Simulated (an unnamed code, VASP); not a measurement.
# Cross-check of C31N (substitutional N in diamond) between VASP and the unnamed code, part 2 of 2

One calculation is typed for both programs; each brings its own data sets. How far apart do they land? Of the first pair: The structure shown is the start of the unnamed-code relaxation below; VASP solves that cell, so the two are compared at the walk's first step.

VASP 6.6.1 and the unnamed code.

So far. Step 3 (VASP: single point, PBE, start cell, pair 1): The run ends at a pressure of -11.33 GPa, with forces up to 9.1 eV/Å.

### 5. The unnamed code: relaxation, PBE

Level of this step: the unnamed code beside VASP: Kohn-Sham DFT, plane waves, PBE (unnamed code).

The two programs are compared at the cell with which this relaxation starts, whose forces are those of its first step.

The structure compared here is the start of the unnamed-code relaxation; VASP solves that cell, so the two are compared at the walk's first step.

File input.yaml:

```yaml
crystal:
  lattice:
    - [-3.57176452, 3.57176452, 3.57176452]
    - [3.57176452, -3.57176452, 3.57176452]
    - [3.57176452, 3.57176452, -3.57176452]
  atoms:
    - { symbol: C, position: [-0.001311005, 6.3454e-05, 0.496609914] }
    - { symbol: C, position: [0.003012818, 0.249291093, 0.250573934] }
    - { symbol: C, position: [0.002300534, 0.503631916, 0.000773834] }
    - { symbol: C, position: [0.00052721, 0.751108376, 0.747441694] }
    - { symbol: C, position: [0.249736078, -0.00129775, 0.246446808] }
    - { symbol: C, position: [0.247315221, 0.248798537, -0.003667829] }
    - { symbol: C, position: [0.251848471, 0.503932468, 0.751567117] }
    - { symbol: C, position: [0.246558689, 0.748148556, 0.496641672] }
    - { symbol: C, position: [0.496071182, -0.001890858, -0.002335049] }
    - { symbol: C, position: [0.499717496, 0.248180975, 0.752109474] }
    - { symbol: "N", position: [0.448770352, 0.451187933, 0.448373368], spin: 0.25 }
    - { symbol: C, position: [0.499402391, 0.748259974, 0.252113356] }
    - { symbol: C, position: [0.748927474, -0.002119826, 0.746205415] }
    - { symbol: C, position: [0.751855067, 0.252070471, 0.498663513] }
    - { symbol: C, position: [0.751890004, 0.497932025, 0.249916265] }
    - { symbol: C, position: [0.752864756, 0.752440382, -0.000250772] }
    - { symbol: C, position: [-0.001033995, -0.003325695, 0.246895603] }
    - { symbol: C, position: [-0.001446654, 0.251486843, -0.002157795] }
    - { symbol: C, position: [0.001884736, 0.498131979, 0.751036354] }
    - { symbol: C, position: [-0.003212018, 0.748696757, 0.496626265] }
    - { symbol: C, position: [0.251203269, 0.002687404, 0.00366735] }
    - { symbol: C, position: [0.248981675, 0.249807442, 0.746486559] }
    - { symbol: C, position: [0.251737925, 0.503771549, 0.502810597], spin: 0.25 }
    - { symbol: C, position: [0.248967743, 0.747180749, 0.250958038] }
    - { symbol: C, position: [0.497034825, 0.000734089, 0.748784959] }
    - { symbol: C, position: [0.501053581, 0.25204749, 0.503800596], spin: 0.25 }
    - { symbol: C, position: [0.499900974, 0.503370717, 0.251306511] }
    - { symbol: C, position: [0.503644339, 0.753158379, 0.002166788] }
    - { symbol: C, position: [0.749524509, 0.001697163, 0.503047821] }
    - { symbol: C, position: [0.751521839, 0.248119573, 0.251525416] }
    - { symbol: C, position: [0.753204609, 0.503146037, 0.000897578] }
    - { symbol: C, position: [0.749118501, 0.751594698, 0.747737607], spin: 0.25 }
basis:
  ecutwfc: 420
  xc_grid: 2
hamiltonian:
  xc: pbe
kpoints:
  mp_grid: { grid: [1, 1, 1], shift: [0.25, 0.25, 0.25] }
magnetization:
  spin_polarized: true
  initial_magnetization: 1
  spin_locking: { lock_magnetization: hard }
scf:
  occupations: { method: fermi_dirac, width: 0.01 }
  max_iter: 120
relax:
  f_tol: 0.02
  max_steps: 80
  escape_saddle: false
output:
  forces: true
```

Command:

```
$ dft run input.yaml --threads 4 --pin off --max-ram 7536MiB --backend cpu --events-out ev --progress --plain --runs-dir out
```

Numbers of over 12 decimals in the logs are rounded to 6 here.

Output:

```text
[...]
Crystal: 32 atoms, lattice volume = 182.267 Å³
Basis set: ecut = 420 eV, 3559 PW (Γ), exchange–correlation on 90×90×90 points (8 copies of the dense FFT grid, shifted against one another)
Bands: 97, of which v1, the nominal top of the filled ones, is band 65 counted from 1 (64 counted from 0)
Symmetry: 1 space group operations
[...]
k-points: 1
[...]
- { symbol: C, position: [0.250092, 0.498151, 0.746651] }
    - { symbol: C, position: [0.250092, 0.747442, 0.497361] }
[...]
- { symbol: N, position: [0.461834, 0.462162, 0.461371] }
[...]
- { symbol: C, position: [0.748167, -0.00124428, 0.499482] }
    - { symbol: C, position: [0.747385, 0.248139, 0.247350] }
    - { symbol: C, position: [0.748166, 0.500271, -0.00203451] }
    - { symbol: C, position: [0.789367, 0.789694, 0.788905] }
[key lines of the parts left out:]
SCF converged after 5 iterations
Magnetization: 1.0000 μB (65.0000 up, 64.0000 down)
Free energy (F): -8153.784368 eV
Fermi energy:    16.245627 (↑ 17.041506, ↓ 14.553702) eV
```

Wall time 7.3 s (4 threads of Arm Neoverse V2, shared host); peak memory 0.47 GiB.

### 6. VASP: single point, PBE, start cell, pair 2

The same cell, functional, mesh and smearing now go to VASP, with its own data sets.

File INCAR:

```
SYSTEM = C31N
PREC = Accurate
ENCUT = 520
EDIFF = 1E-06
NELM = 200
ISMEAR = -1
SIGMA = 0.01
LREAL = Auto
ALGO = Normal
GGA = PE
NBANDS = 88
ISPIN = 2
MAGMOM = 0.01 0 0.01 -0.01 0 0 0 0 0.01 0 0 -0.01 0 0 -0.01 0.02 0.02 0 0 0.02 0 -0 0 0 -0 -0 0 0 0 0 0.29 0.14
LORBIT = 11
LWAVE = .FALSE.
LCHARG = .FALSE.
ISIF = 2
ISYM = 0
NUPDOWN = 1
LASPH = .TRUE.
GGA_COMPAT = .FALSE.
```

File POSCAR:

```
C31N
1.0
   -3.5717645206      3.5717645206      3.5717645206
    3.5717645206     -3.5717645206      3.5717645206
    3.5717645206      3.5717645206     -3.5717645206
C N
31 1
Direct
    0.9986888833      0.0000634140      0.4966098660
    0.0030127966      0.2492910702      0.2505739096
    0.0023005436      0.5036320255      0.0007738472
    0.0005273304      0.7511084464      0.7474417713
    0.2497360884      0.9987021821      0.2464468178
    0.2473151561      0.2487984566      0.9963320650
    0.2518484897      0.5039324372      0.7515670433
    0.2465586673      0.7481485648      0.4966416430
    0.4960711967      0.9981091979      0.9976650196
    0.4997174337      0.2481809747      0.7521094922
    0.4994024633      0.7482599943      0.2521133448
    0.7489274516      0.9978801794      0.7462054076
    0.7518551362      0.2520705088      0.4986636128
    0.7518899929      0.4979320416      0.2499162514
    0.7528647212      0.7524404211      0.9997492836
    0.9989659173      0.9966743328      0.2468956156
    0.9985533761      0.2514869037      0.9978422430
    0.0018847827      0.4981319428      0.7510363532
    0.9967880021      0.7486967533      0.4966262445
    0.2512032904      0.0026874672      0.0036673750
    0.2489816993      0.2498074817      0.7464866412
    0.2517379001      0.5037715923      0.5028105827
    0.2489677007      0.7471808359      0.2509580334
    0.4970348660      0.0007340909      0.7487849450
    0.5010536080      0.2520475510      0.5038005696
    0.4999010964      0.5033708100      0.2513066006
    0.5036443443      0.7531584136      0.0021668562
    0.7495246354      0.0016972004      0.5030478604
    0.7515218275      0.2481195204      0.2515254001
    0.7532046092      0.5031461312      0.0008975956
    0.7491185336      0.7515947607      0.7477375635
    0.4487703461      0.4511879187      0.4483733434
```

File KPOINTS:

```
Points of the shifted mesh
1
Reciprocal
 0.2500000000  0.2500000000  0.2500000000 1
```

The projector-augmented-wave data sets are C and N (PBE family, release 64).

Command:

```
$ mpirun -np 4 vasp_std
```

Output:

```text
[... set-up lines as in an earlier step ...]
 entering main loop
       N       E                     dE             d eps       ncg     rms          rms(c)
DAV:   1     0.406573944447E+03    0.40657E+03   -0.68257E+04   352   0.143E+03
DAV:   2    -0.260529443040E+03   -0.66710E+03   -0.63029E+03   448   0.287E+02
DAV:   3    -0.293317541331E+03   -0.32788E+02   -0.32413E+02   432   0.595E+01
DAV:   4    -0.293862330828E+03   -0.54479E+00   -0.54171E+00   432   0.805E+00
[...]
DAV:  14    -0.283714266225E+03   -0.18650E-04   -0.13297E-05   416   0.160E-02    0.638E-03
DAV:  15    -0.283714268710E+03   -0.24857E-05   -0.41820E-06   352   0.832E-03    0.292E-03
DAV:  16    -0.283714268654E+03    0.56231E-07   -0.14866E-07   176   0.171E-03
   1 F= -.28371427E+03 E0= -.28371427E+03  d E =-.824576E-12  mag=     1.0000
```

OUTCAR, selected parts (step 6):

```text
  Total        3.7953955      3.5035633      3.7330048      6.2626519      5.8472645      5.9544788
  in kB       33.3625453     30.7972619     32.8141142     55.0503910     51.3990245     52.3414666
  external PRESSURE =      32.3246405 kB  Pullay stress =       0.0000000 kB

 POSITION                                       TOTAL-FORCE (eV/Angst)
 -----------------------------------------------------------------------------------
     -1.79308      5.34063      1.79353         0.121985      0.301406     -0.135074
      1.77464      0.01534      0.00618         0.704345     -1.142725     -0.666341
      1.79340     -1.78787      1.80431        -0.407521      0.230882     -0.687694
      5.35058     -0.01121      0.01498         0.661566     -0.313867     -1.193033
      3.55538     -1.79488      3.57888         0.336130      1.312752     -0.973018
      3.56396      3.55337     -1.78666         0.011869     -0.272518      0.749566
      3.58481      1.78404      0.01505        -0.750518      0.934908      0.076324
      3.56545     -0.01767      1.77897         0.319613      0.609761      0.656813
      5.35659      1.77026      1.77344         0.421266      0.859259      0.638101
      1.78793      3.58479     -0.01504         0.673589     -0.898343      1.224824
      1.78935      0.01163      3.55587         0.705293     -0.095913      0.639266
      3.55447      1.77607      3.57392         0.600920      0.467022     -0.742827
     -0.00400      3.56622      1.80468         0.739247      0.330471     -0.553622
     -0.01444      1.79972      3.57143         0.813029     -0.179266     -0.165301
[...]
-----------------------------------------------------------------------------------
    total drift:                               -0.006491     -0.025749      0.043677

  FREE ENERGIE OF THE ION-ELECTRON SYSTEM (eV)
  ---------------------------------------------------
  free  energy   TOTEN  =      -283.7142686541 eV

  energy  without entropy=     -283.7142686541  energy(sigma->0) =     -283.71426865

 magnetization (x)
# of ion       s       p       d       tot
------------------------------------------
    1        0.002   0.002   0.000   0.004
    2        0.001  -0.000   0.000   0.001
    3        0.002   0.002   0.000   0.004
    4       -0.002  -0.010   0.000  -0.012
    5        0.002  -0.000   0.000   0.001
    6        0.002  -0.001   0.000   0.001
    7        0.000   0.000   0.000   0.000
    8        0.000   0.000   0.000   0.000
    9        0.002   0.001   0.000   0.004
   10        0.000   0.000   0.000   0.000
   11        0.000   0.000   0.000   0.001
   12       -0.002  -0.010   0.000  -0.011
   13        0.000   0.000   0.000   0.000
[...]
--------------------------------------------------
tot          0.131   0.496   0.000   0.627

[... 2 parts as in an earlier step ...]

[... 1 further part left out ...]
[key lines of the parts left out:]
E-fermi :   8.9427
```

The run ends at a pressure of 3.23 GPa, with forces up to 5.8 eV/Å.

### 7. Differences

What differs besides the data sets and the points named for the pairs above, as far as they apply: VASP starts from the moments at which the unnamed code ended. Total energies have different zeros and are not compared.

Forces on 7 of the 32 atoms, those with the largest forces and the largest differences (eV/Å; atoms numbered as in POSCAR):

```csv
atom,"unnamed code x, y, z","VASP x, y, z"
C5,"0.339, 1.309, -0.972","0.336, 1.313, -0.973"
C10,"0.668, -0.906, 1.228","0.674, -0.898, 1.225"
C18,"0.483, -1.065, 1.080","0.481, -1.062, 1.078"
C22,"-1.899, -1.395, -1.402","-1.877, -1.392, -1.399"
C25,"-1.878, -1.871, -0.740","-1.872, -1.851, -0.740"
C26,"-2.281, -0.807, -1.663","-2.283, -0.807, -1.643"
C31,"2.989, 3.801, 3.304","2.974, 3.787, 3.297"
```

The forces differ by 6.0 meV/Å r.m.s., which is 0.6 % of the r.m.s. force of 0.971 eV/Å (both taken over all components). Moments aren't recorded for both runs of this pair, so they may hold unlike magnetic states.

### 8. The unnamed code: relaxation, PBE

This run makes the geometry at which the two programs are then compared.

The structure compared here is the end of the unnamed-code relaxation.

This is the run of step 5 again, met here at its other cell.

### 9. VASP: single point, PBE, relaxed atoms in a fixed cell, pair 3

The same cell, functional, mesh and smearing now go to VASP, with its own data sets.

INCAR is that of step 6.

File POSCAR:

```
C31N
1.0
   -3.5717645200      3.5717645200      3.5717645200
    3.5717645200     -3.5717645200      3.5717645200
    3.5717645200      3.5717645200     -3.5717645200
C N
31 1
Direct
    0.9993555733      0.9996833195      0.4998936644
    0.9945699046      0.2473996555      0.2466081322
    0.9993555733      0.5006851876      0.9988917963
    0.0030497934      0.7536061574      0.7528146342
    0.2470719092      0.9948976508      0.2466081322
    0.2470719092      0.2473996555      0.9941061276
    0.2500927224      0.4981517703      0.7466504093
    0.2500927224      0.7474419325      0.4973602471
    0.5003574414      0.9996833195      0.9988917963
    0.4978240241      0.2504204686      0.7466504093
    0.4978240241      0.7474419325      0.2496289454
    0.7532784112      0.0033775396      0.7528146342
    0.7471141863      0.2504204686      0.4973602471
    0.7471141863      0.4981517703      0.2496289454
    0.7532784112      0.7536061574      0.0025860164
    0.9992479513      0.9995756976      0.2523359410
    0.9992479513      0.2531274642      0.9987841744
    0.9984285678      0.5002718329      0.7477024259
    0.9984285678      0.7484939491      0.4994803097
    0.2527997180      0.9995756976      0.9987841744
    0.2478128070      0.2481405532      0.7469208883
    0.2437136106      0.4912430201      0.4904514969
    0.2478128070      0.7477124115      0.2473490300
    0.4999440867      0.9987563140      0.7477024259
    0.4909152739      0.2440413568      0.4904514969
    0.4909152739      0.4912430201      0.2432498336
    0.4999440867      0.7484939491      0.9979647908
    0.7481662029      0.9987563140      0.4994803097
    0.7473846653      0.2481405532      0.2473490300
    0.7481662029      0.5002718329      0.9979647908
    0.7893674315      0.7896951777      0.7889036545
    0.4618344838      0.4621622300      0.4613707068
```

KPOINTS is that of step 6.

Command:

```
$ mpirun -np 4 vasp_std
```

Output:

```text
[... set-up lines as in an earlier step ...]
 entering main loop
       N       E                     dE             d eps       ncg     rms          rms(c)
DAV:   1     0.406760489285E+03    0.40676E+03   -0.68274E+04   352   0.143E+03
DAV:   2    -0.262579849046E+03   -0.66934E+03   -0.63001E+03   448   0.287E+02
DAV:   3    -0.294842061288E+03   -0.32262E+02   -0.31930E+02   432   0.593E+01
DAV:   4    -0.295364021845E+03   -0.52196E+00   -0.51988E+00   440   0.792E+00
[...]
DAV:  14    -0.285000280472E+03   -0.19333E-04   -0.15258E-05   400   0.168E-02    0.639E-03
DAV:  15    -0.285000282667E+03   -0.21955E-05   -0.36366E-06   352   0.784E-03    0.289E-03
DAV:  16    -0.285000282479E+03    0.18842E-06   -0.19010E-07   176   0.188E-03
   1 F= -.28500028E+03 E0= -.28500028E+03  d E =-.297019E-11  mag=     1.0000
```

From OUTCAR (step 9):

```text
  Total        4.5385510      4.5468660      4.5325666      7.3286560      7.3127626      7.3077561
  in kB       39.8950814     39.9681720     39.8424766     64.4208533     64.2811460     64.2371371
  external PRESSURE =      39.9019100 kB  Pullay stress =       0.0000000 kB

 POSITION                                       TOTAL-FORCE (eV/Angst)
 -----------------------------------------------------------------------------------
      1.78667      1.78433      5.35459         0.004191      0.000366     -0.010768
     -1.78789      3.54954      3.55520        -0.005268     -0.006557     -0.007722
      1.78667      5.34894      1.78999         0.003984     -0.004331      0.002884
      5.36969      0.00807      0.01372        -0.012832      0.001101      0.004602
      3.55188     -1.79023      3.55520        -0.009233     -0.007029     -0.012294
      3.55188      3.54954     -1.78458        -0.007838     -0.004490     -0.005041
      3.55287      1.78085      0.00569        -0.004257     -0.002274      0.003952
      3.55287      0.00004      1.78651        -0.001966      0.004568     -0.003275
      5.35128      1.78433      1.78999        -0.007376      0.002946      0.003309
      1.78319      3.55053      0.00569        -0.002080     -0.003722      0.003377
      1.78319      0.00004      3.55618        -0.003142      0.004310     -0.004051
      0.01041      5.36735      0.01372         0.001635     -0.013382      0.003108
      0.00238      3.55053      1.78651         0.006947     -0.005588     -0.002504
      0.00238      1.78085      3.55618         0.003719     -0.003442     -0.004932
[...]
-----------------------------------------------------------------------------------
    total drift:                               -0.044195     -0.071794     -0.025701

  FREE ENERGIE OF THE ION-ELECTRON SYSTEM (eV)
  ---------------------------------------------------
  free  energy   TOTEN  =      -285.0002824786 eV

  energy  without entropy=     -285.0002824786  energy(sigma->0) =     -285.00028248

 magnetization (x)
# of ion       s       p       d       tot
------------------------------------------
    1        0.003   0.004   0.000   0.007
    2        0.002   0.001   0.000   0.003
    3        0.003   0.004   0.000   0.007
    4       -0.003  -0.013   0.000  -0.016
    5        0.002   0.001   0.000   0.003
    6        0.002   0.001   0.000   0.003
    7        0.000   0.001   0.000   0.001
    8        0.000   0.001   0.000   0.001
    9        0.003   0.004   0.000   0.007
   10        0.000   0.001   0.000   0.001
   11        0.000   0.001   0.000   0.001
   12       -0.003  -0.013   0.000  -0.016
   13        0.000   0.001   0.000   0.001
[...]
--------------------------------------------------
tot          0.102   0.525   0.000   0.627

[... 1 part as in an earlier step ...]

[... 2 further parts left out ...]
[key lines of the parts left out:]
E-fermi :   8.9511
```

The run ends at a pressure of 3.99 GPa, with forces up to 0.024 eV/Å.

### 10. Side by side

What differs besides the data sets and the points named for the pairs above, as far as they apply: site moments are counted in spheres of each program's own size. Total energies have different zeros and are not compared.

The two programs side by side:

```csv
quantity,unnamed code,VASP,difference
"total moment, fixed by the input (μB)",1.00,1.00,0.00
moment on C31 (μB),0.29,0.39,-0.09
moment on N32 (μB),0.14,0.17,-0.03
```

The largest component of a force difference here is 23 meV/Å.

### 11. Summary of results

```json
{
  "r.m.s. force difference (single point, PBE, start cell, pair 1)": "0.48 % of the r.m.s. force",
  "r.m.s. force difference (single point, PBE, start cell, pair 2)": "0.62 % of the r.m.s. force",
  "difference in moment on C31 (single point, PBE, relaxed atoms in a fixed cell, pair 3)": "-0.093 μB",
  "r.m.s. force difference (single point, PBE, relaxed atoms in a fixed cell, pair 3)": "6.2 meV/Å"
}
```

In words: The r.m.s. force difference is 6.2 meV/Å (single point, PBE, relaxed atoms in a fixed cell, pair 3), within the 12 meV/Å picked in this series as the mark of a large difference. Pairs 1 and 2 hold one cell, so they aren't independent. 1 further pair of this series is not shown here. How closely two codes agree says nothing of how well the functional describes the real material.

[Lines on the potential files, build, host, timing and source positions are cut from VASP's logs without a mark.]

[Logs are printed without paths, hosts, clocks, repeated set-up lines and the standing remarks that a program may print on its own settings, such as how far it seeks lower states.]

[Hosts, paths, dates, database ids (printed as entryN), source tags and the programs' standing remarks are cut or masked in the printed files.]

[VASP runs that did not converge can be left out without a line of their own.]
